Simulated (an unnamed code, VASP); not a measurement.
**Two plane-wave programs on Al2Ru**

```xyz
3
Lattice="-1.5808 1.5970 4.2558 1.5464 -1.5467 4.2245 1.5614 1.5274 -4.2372" Properties=species:S:1:pos:R:3 pbc="T T T"
Al    0.0809   -0.0211    5.5438
Al    0.1119   -0.0253    2.7569
Ru    0.0212    0.0409   -0.1098
```

Change from the starting cell: kmesh displaced: [4, 4, 6] Gamma-centred.

Alike in both runs: task single point; functional r2SCAN; k mesh 4 × 4 × 6; occupations gaussian, width 0.1 eV; no spin polarisation.

|  | VASP | unnamed code |
| --- | --- | --- |
| version | VASP 6.6.1 | unnamed code |
| potentials or method | VASP PAW PBE potentials, release 64 (Al, Ru_pv) | scalar-relativistic, plane waves, PAW |
| plane-wave cutoff (eV) | 520 | 500 |
| valence electrons in the cell | 20 | 22 |

VASP gave:

* gap on the k mesh at the Fermi level (eV): 0.07
* least direct gap on the mesh (eV): 0.67
* pressure (GPa): 0.0
* largest component of the traceless stress (GPa): 4.17
* rms of the force components (eV/Å): 0.601

Question: Estimate the unnamed code's values.

Answer: gap on the k mesh at the Fermi level (eV): 0.07; least direct gap on the mesh (eV): 0.66; pressure (GPa): 0.1; largest component of the traceless stress (GPa): 4.13; rms of the force components (eV/Å): 0.602.

Atom by atom the forces differ by 0.009 eV/Å (rms over components). The two sets of potentials don't hold the same shells in valence.

Caveats: the k mesh is coarse (spacing up to 0.54 Å⁻¹), so the values aren't converged; the PAW data sets were made with another functional, which shifts forces and pressure a little (VASP).

Cost of the runs:

- unnamed code: 2.9 s of wall time on 1 thread of an AMD EPYC 9R45 (Zen 5), started by `dft run input.yaml --threads 1 --pin off --max-ram 2560MiB --backend cpu --events-out ev --progress --plain --runs-dir out`.

Each time is that of a single run on a shared host, so it is rough. A run may also have computed things that aren't shown. The unnamed code was a development build. These times show the scale of the cost.
